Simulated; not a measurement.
The system is Au.

```
Au
1.0
    -1.65727    1.65727    1.65727
     1.65727   -1.65727    1.65727
     1.65727    1.65727   -1.65727
Au
1
Direct
  0.00000 0.00000 0.00000
```

This isn't the form of Au at room conditions, which is fcc.

Base run:

| Quantity | Value |
| --- | --- |
| Program | unnamed code |
| Functional | r2SCAN |
| Potentials or basis | all-electron LAPW, scalar-relativistic |
| Cutoff | 251 eV (chosen from the basis error) |
| Basis error allowed | 0.001 eV/atom |
| k mesh | 11 × 11 × 11 |
| Occupations | fermi-dirac, width 0.05 eV |
| Spin | no spin polarisation |

Its results: pressure -4.2 GPa.

The run is repeated on the same cell with these changes: functional from r2SCAN to PBEsol. What comes out?

Pressure -8.9 GPa.

Run times: of two timed runs behind this, the shorter took 7.3 s of wall time and the longer 14 s, on one thread of Arm Neoverse V1 or Arm Neoverse V2. The hosts were shared with other jobs. The program was a development build.
